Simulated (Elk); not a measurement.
**Eigenvalues along a path: TlI, speed of light × 1.3**

```
CELL_PARAMETERS angstrom
4.19800 0.00000 0.00000
0.00000 4.19800 0.00000
0.00000 0.00000 4.19800
ATOMIC_POSITIONS crystal
Tl 0.00000 0.00000 0.00000
I 0.50000 0.50000 0.50000
```

The cell is entry 9008795 of the Crystallography Open Database, unrelaxed.

Level of theory: DFT with PBE, with spin–orbit coupling, in Elk 11.2.3 (with local patches); a Γ-centred 8×8×8 k mesh, Fermi–Dirac smearing of 0.054 eV, R·Kmax = 7.5, lmax = 8, sphere radii Tl 3.08, I 2.86 bohr, no spin polarisation. all-electron APW+lo with Dirac cores.

This run: speed of light scaled by 1.3.

The speed of light is scaled for the sake of the experiment; factors under 1 make relativity stronger than in nature.

Elk adds spin–orbit coupling in a second variation, which leaves splittings of heavy p states low (gaps of thallium halides came out 0.2 eV above those of Dirac's equation). The Elk basis is close to the shipped one, so empty levels can be off by a tenth of an eV or more.

Path points, in fractions of the reciprocal vectors: Γ (0.000, 0.000, 0.000), X (0.000, 0.500, 0.000), M (0.500, 0.500, 0.000), R (0.500, 0.500, 0.500). The distance column jumps between branches of the path. Levels in eV from the valence-band top; bands 17 to 44, counted from the lowest band of the run. The gap is 0.60 eV.

```
# k(1/Å) point b17 b18 b19 b20 b21 b22 b23 b24 b25 b26 b27 b28 b29 b30 b31 b32 b33 b34 b35 b36 b37 b38 b39 b40 b41 b42 b43 b44
0.000 Γ -12.71 -12.71 -12.71 -12.71 -11.87 -11.87 -11.42 -11.42 -11.42 -11.42 -11.36 -11.36 -3.99 -3.99 -2.04 -2.04 -1.47 -1.47 -1.47 -1.47 4.97 4.97 4.97 4.97 5.25 5.25 6.30 6.30
0.150 - -12.70 -12.70 -12.70 -12.70 -11.84 -11.84 -11.42 -11.42 -11.42 -11.42 -11.36 -11.36 -4.18 -4.18 -1.96 -1.96 -1.42 -1.42 -1.40 -1.40 4.65 4.65 5.03 5.03 5.38 5.38 6.09 6.09
0.299 - -12.71 -12.71 -12.70 -12.70 -11.75 -11.75 -11.42 -11.42 -11.41 -11.41 -11.37 -11.37 -4.62 -4.62 -1.78 -1.78 -1.28 -1.28 -1.17 -1.17 3.79 3.79 5.05 5.05 5.21 5.21 5.56 5.56
0.449 - -12.71 -12.71 -12.70 -12.70 -11.63 -11.63 -11.42 -11.42 -11.40 -11.40 -11.37 -11.37 -5.12 -5.12 -1.56 -1.56 -1.09 -1.09 -0.80 -0.80 2.75 2.75 4.48 4.48 4.96 4.96 5.49 5.49
0.599 - -12.71 -12.71 -12.69 -12.69 -11.53 -11.53 -11.42 -11.42 -11.39 -11.39 -11.38 -11.38 -5.49 -5.49 -1.37 -1.37 -0.92 -0.92 -0.32 -0.32 1.81 1.81 4.04 4.04 4.49 4.49 5.81 5.81
0.748 X -12.70 -12.70 -12.69 -12.69 -11.49 -11.49 -11.42 -11.42 -11.38 -11.38 -11.38 -11.38 -5.62 -5.62 -1.30 -1.30 -0.85 -0.85 0.00 0.00 1.32 1.32 3.87 3.87 4.31 4.31 5.98 5.98
0.898 - -12.71 -12.71 -12.69 -12.69 -11.54 -11.54 -11.41 -11.41 -11.38 -11.38 -11.31 -11.31 -5.54 -5.54 -1.55 -1.55 -0.98 -0.98 -0.26 -0.26 1.72 1.72 3.88 3.88 4.33 4.33 6.20 6.20
1.048 - -12.71 -12.71 -12.70 -12.70 -11.59 -11.59 -11.41 -11.41 -11.38 -11.38 -11.17 -11.17 -5.29 -5.29 -2.23 -2.23 -1.10 -1.10 -0.84 -0.84 2.44 2.44 3.92 3.92 4.52 4.52 6.73 6.73
1.197 - -12.72 -12.72 -12.70 -12.70 -11.62 -11.62 -11.41 -11.41 -11.37 -11.37 -11.03 -11.03 -4.89 -4.89 -2.90 -2.90 -1.86 -1.86 -0.92 -0.92 3.16 3.16 4.00 4.00 4.89 4.89 6.95 6.95
1.347 - -12.73 -12.73 -12.70 -12.70 -11.64 -11.64 -11.41 -11.41 -11.37 -11.37 -10.91 -10.91 -4.32 -4.32 -3.36 -3.36 -2.75 -2.75 -0.89 -0.89 3.75 3.75 4.13 4.13 5.34 5.34 6.52 6.52
1.497 M -12.73 -12.73 -12.70 -12.70 -11.64 -11.64 -11.40 -11.40 -11.36 -11.36 -10.87 -10.87 -3.68 -3.68 -3.60 -3.60 -3.43 -3.43 -0.88 -0.88 3.97 3.97 4.26 4.26 5.58 5.58 6.21 6.21
1.673 - -12.73 -12.73 -12.70 -12.70 -11.63 -11.63 -11.41 -11.41 -11.37 -11.37 -10.93 -10.93 -4.37 -4.37 -3.42 -3.42 -2.53 -2.53 -0.90 -0.90 3.60 3.60 4.20 4.20 5.29 5.29 6.58 6.58
1.849 - -12.72 -12.72 -12.70 -12.70 -11.63 -11.63 -11.41 -11.41 -11.38 -11.38 -11.09 -11.09 -4.78 -4.78 -3.15 -3.15 -1.38 -1.38 -0.95 -0.95 2.84 2.84 4.30 4.30 4.99 4.99 6.99 6.99
2.026 - -12.71 -12.71 -12.70 -12.70 -11.64 -11.64 -11.41 -11.41 -11.38 -11.38 -11.27 -11.27 -4.84 -4.84 -2.75 -2.75 -1.21 -1.21 -0.45 -0.45 2.58 2.58 4.48 4.48 5.03 5.03 6.70 6.70
2.202 - -12.70 -12.70 -12.70 -12.70 -11.72 -11.72 -11.42 -11.42 -11.40 -11.40 -11.36 -11.36 -4.61 -4.61 -2.30 -2.30 -1.40 -1.40 -0.63 -0.63 3.46 3.46 4.75 4.75 5.33 5.33 5.93 5.93
2.379 - -12.70 -12.70 -12.70 -12.70 -11.83 -11.83 -11.42 -11.42 -11.42 -11.42 -11.36 -11.36 -4.22 -4.22 -2.01 -2.01 -1.51 -1.51 -1.22 -1.22 4.60 4.60 4.99 4.99 5.38 5.38 5.86 5.86
2.555 Γ -12.71 -12.71 -12.71 -12.71 -11.87 -11.87 -11.42 -11.42 -11.42 -11.42 -11.36 -11.36 -3.99 -3.99 -2.04 -2.04 -1.47 -1.47 -1.47 -1.47 4.97 4.97 4.97 4.97 5.25 5.25 6.30 6.30
2.740 - -12.70 -12.70 -12.70 -12.70 -11.83 -11.83 -11.42 -11.42 -11.42 -11.42 -11.36 -11.36 -4.23 -4.23 -2.02 -2.02 -1.58 -1.58 -1.13 -1.13 4.62 4.62 5.04 5.04 5.18 5.18 6.00 6.00
2.925 - -12.70 -12.70 -12.70 -12.70 -11.71 -11.71 -11.41 -11.41 -11.40 -11.40 -11.35 -11.35 -4.58 -4.58 -2.20 -2.20 -1.83 -1.83 -0.42 -0.42 3.76 3.76 4.51 4.51 4.81 4.81 6.58 6.58
3.111 - -12.71 -12.71 -12.70 -12.70 -11.62 -11.62 -11.40 -11.40 -11.40 -11.40 -11.24 -11.24 -4.70 -4.70 -2.43 -2.43 -2.09 -2.09 -0.39 -0.39 3.39 3.39 3.91 3.91 3.97 3.97 7.52 7.52
3.296 - -12.71 -12.71 -12.70 -12.70 -11.57 -11.57 -11.40 -11.40 -11.39 -11.39 -11.07 -11.07 -4.49 -4.49 -2.61 -2.61 -2.29 -2.29 -1.12 -1.12 2.52 2.52 2.93 2.93 4.23 4.23 8.45 8.45
3.481 - -12.71 -12.71 -12.70 -12.70 -11.52 -11.52 -11.40 -11.40 -11.38 -11.38 -10.97 -10.97 -3.92 -3.92 -2.69 -2.69 -2.36 -2.36 -1.87 -1.87 1.61 1.61 1.99 1.99 3.29 3.29 9.11 9.11
3.666 - -12.70 -12.70 -12.70 -12.70 -11.47 -11.47 -11.39 -11.39 -11.37 -11.37 -10.96 -10.96 -3.13 -3.13 -2.71 -2.71 -2.35 -2.35 -2.31 -2.31 0.94 0.94 1.33 1.33 1.78 1.78 10.86 10.86
3.851 R -12.70 -12.70 -12.69 -12.69 -11.44 -11.44 -11.37 -11.37 -11.37 -11.37 -10.98 -10.98 -2.77 -2.77 -2.67 -2.67 -2.34 -2.34 -2.34 -2.34 0.60 0.60 1.09 1.09 1.09 1.09 11.82 11.82
4.028 - -12.70 -12.70 -12.70 -12.70 -11.46 -11.46 -11.38 -11.38 -11.37 -11.37 -10.96 -10.96 -3.07 -3.07 -2.72 -2.72 -2.40 -2.40 -2.30 -2.30 0.91 0.91 1.37 1.37 1.67 1.67 10.89 10.89
4.204 - -12.71 -12.71 -12.70 -12.70 -11.52 -11.52 -11.39 -11.39 -11.38 -11.38 -10.95 -10.95 -3.86 -3.86 -2.72 -2.72 -2.23 -2.23 -2.06 -2.06 1.39 1.39 2.19 2.19 3.08 3.08 9.20 9.20
4.380 - -12.71 -12.71 -12.70 -12.70 -11.57 -11.57 -11.39 -11.39 -11.39 -11.39 -11.01 -11.01 -4.61 -4.61 -2.56 -2.56 -1.89 -1.89 -1.62 -1.62 2.02 2.02 2.94 2.94 4.64 4.64 8.08 8.08
4.557 - -12.71 -12.71 -12.70 -12.70 -11.58 -11.58 -11.40 -11.40 -11.39 -11.39 -11.13 -11.13 -5.17 -5.17 -2.14 -2.14 -1.49 -1.49 -1.00 -1.00 2.61 2.61 2.97 2.97 5.25 5.25 7.16 7.16
4.733 - -12.71 -12.71 -12.69 -12.69 -11.55 -11.55 -11.41 -11.41 -11.38 -11.38 -11.29 -11.29 -5.51 -5.51 -1.57 -1.57 -1.10 -1.10 -0.34 -0.34 1.86 1.86 3.63 3.63 4.58 4.58 6.29 6.29
4.910 X -12.70 -12.70 -12.69 -12.69 -11.49 -11.49 -11.42 -11.42 -11.38 -11.38 -11.38 -11.38 -5.62 -5.62 -1.30 -1.30 -0.85 -0.85 0.00 0.00 1.32 1.32 3.87 3.87 4.31 4.31 5.98 5.98
5.968 R -12.70 -12.70 -12.69 -12.69 -11.44 -11.44 -11.37 -11.37 -11.37 -11.37 -10.98 -10.98 -2.77 -2.77 -2.67 -2.67 -2.34 -2.34 -2.34 -2.34 0.60 0.60 1.09 1.09 1.09 1.09 11.82 11.82
6.155 - -12.70 -12.70 -12.70 -12.70 -11.47 -11.47 -11.38 -11.38 -11.38 -11.38 -10.96 -10.96 -2.89 -2.89 -2.89 -2.89 -2.57 -2.57 -2.22 -2.22 1.07 1.07 1.49 1.49 1.58 1.58 10.52 10.52
6.342 - -12.72 -12.72 -12.70 -12.70 -11.55 -11.55 -11.39 -11.39 -11.38 -11.38 -10.92 -10.92 -3.28 -3.28 -3.21 -3.21 -2.99 -2.99 -1.76 -1.76 2.13 2.13 2.46 2.46 2.81 2.81 8.44 8.44
6.529 - -12.73 -12.73 -12.70 -12.70 -11.61 -11.61 -11.40 -11.40 -11.37 -11.37 -10.88 -10.88 -3.58 -3.58 -3.50 -3.50 -3.31 -3.31 -1.17 -1.17 3.33 3.33 3.61 3.61 4.42 4.42 6.84 6.84
6.716 M -12.73 -12.73 -12.70 -12.70 -11.64 -11.64 -11.40 -11.40 -11.36 -11.36 -10.87 -10.87 -3.68 -3.68 -3.60 -3.60 -3.43 -3.43 -0.88 -0.88 3.97 3.97 4.26 4.26 5.58 5.58 6.21 6.21
```

Timing: the Elk run behind this (2 atoms in its input) needed 72 s of wall time on one thread of Arm Neoverse V1. Launch command: `OMP_NUM_THREADS=1 elk`. The host was shared with other jobs, which can slow a run.
